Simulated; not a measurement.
**Ba4LiB3N6: field gradients at two levels of theory**

Cell: a Materials Project structure (computed, not necessarily an observed phase).

Space group Im-3m (No. 229); a = 7.9380 Å.

```
site  Wyckoff  site symmetry       x       y       z
  Ba       8c           .-3m  0.2500  0.2500  0.2500
  Li       2a           m-3m  0.0000  0.0000  0.0000
   B       6b         4/mm.m  0.5000  0.0000  0.0000
   N      12e           4m.m  0.3290  0.0000  0.0000
```

One atom of each set is listed; the run and its k-mesh use a cell of 14 atoms with edges of 6.87, 6.87, 6.87 Å.

First run. The numbers come from a DFT calculation (PBE, plane waves and PAW, scalar-relativistic, 420 eV cutoff, Γ-centred 5×5×5 k-points, Fermi–Dirac smearing 0.02 eV).

| site | V_zz (10²¹ V/m²) | η |
| --- | --- | --- |
| Ba | -10.17 | 0.00 |
| B | -3.16 | 0.00 |
| N | -0.088 | 0.00 |

Second run. The same atoms and settings, except that the gradients are read without the response of the frozen cores to their surroundings (frozen_core: stored), which the first run includes.

**Question.** Given the first result, estimate the second.

**Answer.** 

```json
{"site": "Ba", "V_zz": "-9.92", "η": "0.00", "change of V_zz": "+0.25"}
{"site": "B", "V_zz": "-3.17", "η": "0.00", "change of V_zz": "-0.01"}
{"site": "N", "V_zz": "-0.015", "η": "0.00", "change of V_zz": "+0.07"}
```

The largest change of V_zz is on Ba, from -10.17 to -9.92. In per cent, |V_zz| changes by -2 on Ba, 0 on B (all sites that start above 0.5). Sites without a gradient aren't listed.

Without spin–orbit coupling (the program notes it for Ba) the gradients can shift by some per cent, and by up to a factor of two, as the program warns.

Time and hardware: of two timed runs behind this (inputs of 14 atoms), the shorter needed 15 s of wall time and the longer 17 s, on one thread of Arm Neoverse V1. Launch command: `dft run input.yaml --threads 1 --pin off --max-ram 2560MiB --backend cpu --events-out ev --progress --plain --runs-dir out`. The hosts were shared, so the times are rough. The program was a development build.
